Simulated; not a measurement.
Crystal: HfC.

```
CELL_PARAMETERS angstrom
0.00000 2.32500 2.32500
2.32500 0.00000 2.32500
2.32500 2.32500 0.00000
ATOMIC_POSITIONS crystal
Hf 0.50000 0.50000 0.50000
C 0.00000 0.00000 0.00000
```

Program: an electronic-structure code. Alike in all runs: task band structure; potentials or basis all-electron LAPW, scalar-relativistic; no spin polarisation; cell as given; k mesh 10 × 10 × 10; smearing fermi-dirac 0.05 eV; basis error allowed 0.001 eV/atom.

Task: Order these runs on this cell by their pressure, lowest first.
A. level PBEsol; cutoff (eV) 302
B. level r2SCAN; cutoff (eV) 303
C. level LDA; cutoff (eV) 303

Result: C (-11.8 GPa), A (-6.5 GPa), B (-1.4 GPa).

Runs at the PBE level aren't shown here.

Time and hardware: 3 timed runs behind this (inputs of 2 atoms) took 15 to 22 s of wall time each, on one thread of AMD EPYC 7R43 (Zen 3). The hosts were shared with other jobs. The program was a development build.
